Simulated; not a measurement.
**CaZrS3: the band gap up the ladder of functionals**

An exercise on one series of results from a longer session: the logs are not shown, and one member is left open.

Program: an electronic-structure code. PAW datasets, plane waves. (Simulation; spin polarisation is off.)

**The cell**

The cell was relaxed beforehand with r2SCAN.

It is orthorhombic, Pnma (No. 62); conventional cell a = 7.055 Å, b = 9.622 Å, c = 6.557 Å, 22.25 Å³ an atom. Ca has 6 S at 2.82–3.01 Å; Zr has 6 S at 2.55–2.57 Å; S has 2 Zr at 2.55–2.57 Å and 2 Ca at 2.86–3.01 Å; S has 2 Zr at 2.55 Å and 2 Ca at 2.82–2.83 Å.

The structure in full:

```cif
data_structure
_symmetry_space_group_name_H-M 'Pnma'
_symmetry_Int_Tables_number 62
_cell_length_a 7.0548
_cell_length_b 9.6222
_cell_length_c 6.5567
_cell_angle_alpha 90.000
_cell_angle_beta 90.000
_cell_angle_gamma 90.000
_cell_volume 445.09
loop_
_atom_site_label
_atom_site_type_symbol
_atom_site_symmetry_multiplicity
_atom_site_Wyckoff_symbol
_atom_site_fract_x
_atom_site_fract_y
_atom_site_fract_z
_atom_site_occupancy
Ca1 Ca 4 c 0.09211 0.25000 0.03281 1
Zr1 Zr 4 b 0.00000 0.00000 0.50000 1
S1 S 8 d 0.19046 0.56365 0.81688 1
S2 S 4 c 0.96497 0.25000 0.62516 1
```

The first run:

input.yaml

```yaml
crystal:
  lattice:
    - [7.054840115, 0.0, 0.0]
    - [0.0, 9.622175041, 0.0]
    - [0.0, 0.0, 6.5566884928]
  atoms:
    - { symbol: Ca, position: [0.0921087885, 0.25, 0.0328110878] }
    - { symbol: Ca, position: [0.4078912115, 0.75, 0.5328110878] }
    - { symbol: Ca, position: [0.5921087885, 0.25, 0.4671889122] }
    - { symbol: Ca, position: [0.9078912115, 0.75, 0.9671889122] }
    - { symbol: Zr, position: [0.0, 0.0, 0.5] }
    - { symbol: Zr, position: [0.5, 0.0, 0.0] }
    - { symbol: Zr, position: [0.5, 0.5, 0.0] }
    - { symbol: Zr, position: [0.0, 0.5, 0.5] }
    - { symbol: S, position: [0.1904557957, 0.5636455222, 0.816884082] }
    - { symbol: S, position: [0.3095442043, 0.4363544778, 0.316884082] }
    - { symbol: S, position: [0.6904557957, 0.9363544778, 0.683115918] }
    - { symbol: S, position: [0.8095442043, 0.0636455222, 0.183115918] }
    - { symbol: S, position: [0.8095442043, 0.4363544778, 0.183115918] }
    - { symbol: S, position: [0.6904557957, 0.5636455222, 0.683115918] }
    - { symbol: S, position: [0.3095442043, 0.0636455222, 0.316884082] }
    - { symbol: S, position: [0.1904557957, 0.9363544778, 0.816884082] }
    - { symbol: S, position: [0.9649659022, 0.25, 0.6251591799] }
    - { symbol: S, position: [0.5350340978, 0.75, 0.1251591799] }
    - { symbol: S, position: [0.4649659022, 0.25, 0.8748408201] }
    - { symbol: S, position: [0.0350340978, 0.75, 0.3748408201] }
kpoints:
  mp_grid: { grid: [4, 4, 4] }
  band_path:
    path:
      - [[0.0, 0.0, 0.0], [0.5, 0.0, 0.0], [0.5, 0.5, 0.0], [0.0, 0.5, 0.0], [0.0, 0.0, 0.0], [0.0, 0.0, 0.5], [0.5, 0.0, 0.5], [0.5, 0.5, 0.5], [0.0, 0.5, 0.5], [0.0, 0.0, 0.5]]
      - [[0.5, 0.0, 0.0], [0.5, 0.0, 0.5]]
      - [[0.0, 0.5, 0.0], [0.0, 0.5, 0.5]]
      - [[0.5, 0.5, 0.0], [0.5, 0.5, 0.5]]
    npoints: 10
hamiltonian:
  xc: pbe
scf:
  occupations: { method: fermi_dirac, width: 0.02 }
  n_extra_bands: 9
output:
  forces: true
  stress: true
  eigenvalues: true
```

Steps of the session up to this table: PBE bands along the symmetry lines; Single point with r2SCAN; Single point with HSE06; PBE+SOC; PBE0 at the same geometry.

One table of the session follows, with a row left open; its other results are not shown here.

```
  level  gap (eV)
    PBE         ?
 r2SCAN      1.55
  HSE06      2.01
PBE+SOC      1.21
   PBE0      2.69
```

**Question.** Estimate the row for PBE.

**Answer.** gap (eV): 1.23. In the column «gap (eV)» it lies between PBE+SOC (1.21) and r2SCAN (1.55).

Meshes: PBE 4×4×4, r2SCAN 4×4×4, HSE06 2×2×2, PBE+SOC 4×4×4, PBE0 2×2×2

Against HSE06, PBE is short by 0.78 eV, at 61 % of it, and r2SCAN 77 %. PBE0 lies 0.68 eV above HSE06, which differs from it by screening the long-range exchange.

Caveats from the session: Warnings in the runs' records: stress scf threshold loose, stress exchange threshold loose.

Timing: 5 timed runs behind this (inputs of 20 atoms) took 14 to 94 s of wall time each (median 25 s), on one NVIDIA H100 GPU, with 2 threads of AMD EPYC 7R13 (Zen 3). For example: PBE band structure, 14 s; r2SCAN single point, 25 s; HSE06 single point, 92 s; PBE0 single point, 94 s. Each time covers all that its run computed. The hosts were shared, so the times are rough. The program was a development build.
